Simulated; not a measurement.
BaSi2:

```
Ba Si
1.0
     4.06203    0.00000    0.00000
    -2.03101    3.51782    0.00000
     0.00000    0.00000    5.40911
Ba Si
1 2
Direct
  0.00000 0.00000 0.00000
  0.33333 0.66667 0.43576
  0.66667 0.33333 0.56424
```

The cell is a database's computed one.

* Program: an electronic-structure code
* Task: single point
* Functional: PBE
* Potentials or basis: built-in PAW
* Cutoff: 420 eV (not typed: the program's choice for these potentials)
* k mesh: 8 × 8 × 5
* Occupations: fermi-dirac, width 0.05 eV
* Spin: no spin polarisation

On this cell: pressure -0.3 GPa; largest force 0.088 eV/Å; band gap on the k mesh none (metal or under the smearing width).

The same run follows on a disturbed copy (atoms moved at random, drawn with an rms of 0.05 Å):

```xyz
3
Lattice="4.0620 0.0000 0.0000 -2.0310 3.5178 0.0000 0.0000 0.0000 5.4091" Properties=species:S:1:pos:R:3 pbc="T T T"
Ba    0.0099    0.0447    0.0320
Si    0.0331    2.3446    2.3803
Si    2.0227    1.1448    3.0187
```

Question: What changes?

Answer: The energy (extrapolated to zero smearing) moves by +9.1 meV/atom; pressure -0.3 GPa; largest force 0.530 eV/Å; band gap on the k mesh none (metal or under the smearing width).

Forces in eV/Å, atoms in the order of the input:
```
Ba   0.007 -0.138 -0.122
Si  -0.339 -0.149 -0.174
Si   0.333  0.287  0.296
```

Stress tensor (GPa, compression positive):
```
-0.20 -0.36  0.21
-0.36  0.34  0.23
 0.21  0.23 -1.02
```

Cost: of two timed runs behind this (PBE single point; inputs of 3 atoms), the shorter took 3.9 s of wall time and the longer 26 s, on one thread of Intel Xeon at 2.3 GHz. Launch command: `dft run input.yaml --threads 1 --pin off --max-ram 3584MiB --backend cpu --events-out ev --progress --plain --runs-dir out`. The hosts were shared with other jobs. The program was a development build.
